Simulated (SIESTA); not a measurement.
Crystal: SnS.

```xyz
8
Lattice="11.2000 0.0000 0.0000 0.0000 3.9870 0.0000 0.0000 0.0000 4.3340" Properties=species:S:1:pos:R:3 pbc="T T T"
Sn    9.8627    2.9903    3.8148
Sn    6.9373    0.9968    1.6478
Sn    4.2627    2.9903    2.6862
Sn    1.3373    0.9968    0.5192
S     1.6710    2.9903    2.2567
S     3.9290    0.9968    0.0897
S     7.2710    2.9903    4.2443
S     9.5290    0.9968    2.0773
```

Base run:

* Program: SIESTA 5.4.2
* Functional: PBE
* Potentials or basis: PseudoDojo 0.4 standard (PBE files)
* Basis: TZDP (energy shift 0.003 Ry; two zetas on semicore shells)
* Grid cutoff: 500 Ry
* Energy shift: 0.003 Ry
* k mesh: 3 × 7 × 6
* Occupations: fermi-dirac, width 0.05 eV
* Spin: no spin polarisation

Its results: band gap on the k mesh 0.96 eV, indirect (least direct gap 1.00 eV); pressure 3.2 GPa; largest force 0.270 eV/Å.

Problem. The run is repeated on the same cell with these changes: basis from TZDP (energy shift 0.003 Ry; two zetas on semicore shells) to SZ (energy shift 0.003 Ry). What comes out?

Solution. Band gap on the k mesh 1.12 eV, indirect (least direct gap 1.28 eV); pressure 10.4 GPa; largest force 1.415 eV/Å.

Caveats: spin-orbit coupling is left out, which moves the levels of the heavy elements; the mesh misses the band edges, which the band path finds closer together; the basis of atomic orbitals isn't converged, which shifts pressures, moduli and gaps; the basis has no polarisation orbitals (some runs); forces of over 1 eV/Å show positions far from the minimum, so gaps and moduli don't describe the material at rest (some runs).

Run times: of two timed runs behind this (PBE band structure; inputs of 8 atoms), the shorter took 39 s of wall time and the longer 5.1 min, on one thread of AMD EPYC 7R43 (Zen 3). Launch command of the longer: `siesta < SnS.fdf > SnS.out 2>&1`. The hosts were shared with other jobs.
